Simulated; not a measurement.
## AlGaP2 under changes of volume

One of the cells (20.379 Å³/atom); the others are scaled copies at fixed shape and fractional positions:

```
CELL_PARAMETERS angstrom
3.86549 0.00000 0.00000
0.00000 3.86549 0.00000
0.00000 0.00000 5.45561
ATOMIC_POSITIONS crystal
Ga 0.00000 0.00000 0.00000
P 0.50000 0.00000 0.74961
P 0.00000 0.50000 0.25039
Al 0.50000 0.50000 0.50000
```

The cell comes from a database or a generator and needn't be the stable form of this composition.

- Program: an electronic-structure code
- Functional: PBE
- Potentials or basis: built-in PAW
- Cutoff: 420 eV (not typed: the program's choice for these potentials)
- k mesh: 7 × 7 × 5
- Occupations: fermi-dirac, width 0.05 eV
- Spin: no spin polarisation

| volume (Å³/atom) | energy over the lowest point (meV/atom) | pressure (GPa) | gap on the mesh (eV) | largest force (eV/Å) |
| --- | --- | --- | --- | --- |
| 19.157 | 41.40 | 8.3 | 1.52 | 0.033 |
| 19.564 | 23.24 | 6.0 | 1.56 | 0.039 |
| 19.972 | ? | ? | ? | ? |
| 20.379 | 3.07 | 2.1 | 1.63 | 0.052 |
| 20.787 | 0.00 | 0.4 | 1.66 | 0.059 |
| 21.195 | 1.00 | -1.1 | 1.69 | 0.066 |
| 21.602 | 5.67 | -2.5 | 1.70 | 0.072 |

Task: What does the run at 19.972 Å³/atom give?

Result: Energy over the lowest point 10.65 meV/atom; pressure 3.9 GPa; gap on the mesh 1.60 eV; largest force 0.045 eV/Å.

Worked out: A Birch-Murnaghan fit of order 3 (a polynomial in V^(-2/3)) to the other rows has its minimum at 20.88 Å³/atom with B0 = V·E''(V) = 80 GPa and B' = 4.4 at fixed shape and positions, which overstates the stiffness. It gives 10.63 meV/atom at 19.972 Å³/atom, against the run's 10.65, and -dE/dV = 3.9 GPa, against 3.9. A parabola through the other rows of the gap, of slope 1.73 eV per unit of ln V there, gives 1.60 eV, against the run's 1.60.

Energies are extrapolated to zero smearing.

Caveats: odd divisions of the mesh miss points on the zone boundary, where band edges often lie, so the gap on the mesh can be too wide.

A mesh can miss the band edges. Spin-orbit coupling on Ga is left out.

Cost: 7 timed runs behind this (PBE single point; inputs of 4 atoms) took 3 to 4.5 s of wall time each (median 3.8 s), on 2 threads of Intel Xeon at 2.7 GHz. Launch command: `dft run input.yaml --threads 2 --pin off --max-ram 5120MiB --backend cpu --events-out ev --progress --plain --runs-dir out`. The hosts were shared with other jobs. The program was a development build.
